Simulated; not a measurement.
# Property card for TlCl

Theory: DFT PBE+D3(BJ), scalar-relativistic, plane waves, PAW.

Cutoff 420 eV; k points 8×8×8 on the computed 2-atom cell (Γ-centred); Gaussian smearing, width 0.02 eV; no spin polarisation.

The structure is relaxed at this level of theory with its symmetry kept. This rock-salt form isn't the usual stable structure of the compound.

```cif
data_structure
_symmetry_space_group_name_H-M 'Fm-3m'
_symmetry_Int_Tables_number 225
_cell_length_a 6.4641
_cell_length_b 6.4641
_cell_length_c 6.4641
_cell_angle_alpha 90.000
_cell_angle_beta 90.000
_cell_angle_gamma 90.000
_cell_volume 270.10
loop_
_atom_site_label
_atom_site_type_symbol
_atom_site_symmetry_multiplicity
_atom_site_Wyckoff_symbol
_atom_site_fract_x
_atom_site_fract_y
_atom_site_fract_z
_atom_site_occupancy
Tl1 Tl 4 a 0.00000 0.00000 0.00000 1
Cl1 Cl 4 b 0.50000 0.00000 0.00000 1
```

Kohn–Sham band gap?

2.46 eV.

Löwdin character of the top 1 eV of the valence band?

Cl 3p 68 %, Tl 6s 28 %.

Löwdin character of the lowest 1 eV of the conduction band?

Tl 6p 82 %, Cl 3s 8 %.

Bader charges (e)?

Tl (1 in the cell) 0.71, Cl (1 in the cell) -0.71.

Spin-orbit coupling is left out, which matters for the bands of heavy elements.

Cost: 1 run of about 0.33 core-minutes, on Arm Neoverse N1 (shared hosts).